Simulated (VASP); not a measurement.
Crystal: CeH2.

```xyz
3
Lattice="0.0000 2.7950 2.7950 2.7950 0.0000 2.7950 2.7950 2.7950 0.0000" Properties=species:S:1:pos:R:3 pbc="T T T"
Ce    0.0000    0.0000    0.0000
H     4.1925    4.1925    4.1925
H     1.3975    1.3975    1.3975
```

Base run:

```yaml
Program: VASP 6.6.1
Functional: PBE
Potentials_or_basis: VASP PAW PBE potentials, release 64 (Ce, H)
Cutoff: 900 eV
k_mesh: 7 × 7 × 7
Occupations: gaussian, width 0.02 eV
Spin: collinear spin, ferromagnetic start
Starting_moments: "[1.0, 0.0, 0.0] μB"
```

Its results: band gap on the k mesh none (metal or under the smearing width); pressure -4.1 GPa; net moment 0.82 μB per cell; site moments Ce +0.74; H -0.00 μB.

The run is repeated on the same cell with these changes: k mesh from 7 × 7 × 7 to 15 × 15 × 15; occupations from gaussian, width 0.02 eV to methfessel-paxton, width 0.1 eV. What comes out?

Band gap on the k mesh none (metal or under the smearing width); pressure -3.7 GPa; net moment 0.97 μB per cell; site moments Ce +0.84; H -0.01 μB.

Caveats: the magnetic or orbital state may not be the lowest; spin-orbit coupling is left out, which moves the levels of the heavy elements; without U or exact exchange the f levels are misplaced, which can close gaps and shift moments and volumes.

Timing: of two timed runs behind this (PBE single point; inputs of 3 atoms), the shorter took 58 s of wall time and the longer 11 min, on one MPI rank of Intel Xeon 6975P-C (Granite Rapids) or Intel Xeon Platinum 8259CL (Skylake/Cascade Lake). Launch command: `mpirun -np 1 vasp_std > vasp.out`. The hosts were shared with other jobs, which can slow a run.
